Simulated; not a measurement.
## TiSi: equation of state with r2SCAN

The system is TiSi.

```
CELL_PARAMETERS angstrom
3.79895 0.00000 0.00000
0.00000 1.80670 2.13948
0.00000 -1.80670 2.13948
ATOMIC_POSITIONS crystal
Ti 0.00000 0.04484 0.04484
Si 0.50000 0.55666 0.55666
```

The cell comes from a database or a generator and needn't be the stable form of this composition.

| Quantity | Value |
| --- | --- |
| Program | unnamed code |
| Task | equation of state |
| Functional | r2SCAN |
| Potentials or basis | all-electron LAPW, scalar-relativistic |
| Basis error allowed | 0.001 eV/atom |
| k mesh | 7 × 10 × 10 |
| Occupations | fermi-dirac, width 0.05 eV |
| Spin | no spin polarisation |

| Property | Result |
| --- | --- |
| Equilibrium volume | 14.48 Å³/atom |
| Bulk modulus at fixed shape and positions | 143 GPa |
| Pressure derivative of the bulk modulus | 4.1 |

Energy against volume, from the lowest point:
| volume (Å³/atom) | energy (meV/atom) |
| --- | --- |
| 13.803 | 14.92 |
| 14.097 | 4.42 |
| 14.391 | 0.00 |
| 14.684 | 1.08 |
| 14.978 | 7.13 |
| 15.272 | 17.67 |
| 15.566 | 32.25 |

All runs of the series together: 2.4 min on 1 thread of AMD EPYC 7R43 64-Core Processor (Zen 3), on a shared host.

Caveat: the cell was scaled at fixed shape and fractional positions, which overstates the stiffness of a crystal with free parameters, most of all of layers and chains.
